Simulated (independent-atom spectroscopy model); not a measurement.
**Microprobe k-ratios of LiZnPS₄**

Material: LiZnPS₄, density 2.621 g/cm³ (from a cell in the Crystallography Open Database). Simulated microprobe data: single-scattering Monte Carlo (8000 tracks, Dirac elastic cross sections, Joy-Luo stopping), k-ratios against notional pure-element standards, absorption on the way out, no fluorescence or Coster-Kronig feeding. H to Be give no line.

Input settings:

```yaml
task: "epma"
elements: ["Li", "Zn", "P", "S"]
counts: [1, 1, 1, 4]
density: 2.621   # g/cm^3
beam_energy: 15.0   # keV
take_off_angle: 52.5   # deg
```

Beam 15 keV at normal incidence, take-off angle 52.5°.

| line | mass share (%) | k-ratio | k / mass fraction | escaping fraction | mean depth (nm) |
| --- | --- | --- | --- | --- | --- |
| Zn Kα | 28.2 | 0.248 | 0.88 | 0.99 | 380 |
| P Kα | 13.4 | 0.120 | 0.90 | 0.83 | 650 |
| S Kα | 55.4 | 0.505 | 0.91 | 0.83 | 640 |

Run: 0.56 s of CPU time on 1 thread of Intel(R) Xeon(R) Processor @ 2.60GHz (shared host), peak memory 0.87 GiB. The time includes the standards where they had not yet been cached.
